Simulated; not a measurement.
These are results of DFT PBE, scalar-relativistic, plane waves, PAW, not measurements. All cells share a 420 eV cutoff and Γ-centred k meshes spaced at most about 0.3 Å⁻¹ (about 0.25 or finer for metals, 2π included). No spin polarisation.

These are static total energies at zero pressure.

Two forms of PtI4 were relaxed alike.

A.

Space group P4/mnc (No. 128). a = 7.833 Å, b = 7.833 Å, c = 6.586 Å, α = 90.00°, β = 90.00°, γ = 90.00°
```csv
atom,site,symmetry,x,y,z
Pt,2a,4/m..,0.5000,0.5000,0.5000
I,8h,m..,0.8157,0.2813,0.0000
```

B.

Space group I4/mmm (No. 139). a = 5.633 Å, b = 5.633 Å, c = 11.121 Å, α = 90.00°, β = 90.00°, γ = 90.00°
| atom | site | symmetry | x | y | z |
| --- | --- | --- | --- | --- | --- |
| Pt | 2a | 4/mmm | 0.0000 | 0.0000 | 0.0000 |
| I | 4e | 4mm | 0.0000 | 0.0000 | 0.2357 |
| I | 4c | mmm. | 0.0000 | 0.5000 | 0.0000 |

Problem. Which would you expect to be lower, and how large is the difference?

Solution. A is lower, by 80 meV/atom. A has space group P4/mnc (No. 128), 40.4 Å³/atom and no gap on its mesh; B has space group I4/mmm (No. 139), 35.3 Å³/atom and no gap. Counting I atoms around Pt (those within 1.25 times the shortest such distance or 1.15 times the sum of covalent radii), A has Pt 4 and B has Pt 6. In A, around Pt lie 4 I at 2.63 Å; around I lies 1 Pt at 2.63 Å. In B, Pt has 2 I at 2.62 Å and 4 I at 2.82 Å; around I on a site of symmetry 4mm lies 1 Pt at 2.62 Å; I on a site of symmetry mmm is surrounded by 2 Pt at 2.82 Å. Both come from invented guesses. The lowest form computed isn't among them: it has space group Pbca (No. 61), 40.4 Å³/atom, is reached from a Materials Project cell and lies 112 meV/atom below the best shown.

No dispersion correction is applied, so the spacing and binding between layers, chains or molecules are poorly described (I4/mmm), and this can change margins and order among such cells. These runs have no spin–orbit coupling, which can matter for I and Pt. Cells relaxed within their symmetry can be saddle points. Some types were kept out of the candidates beforehand, so the set may lack a known form.
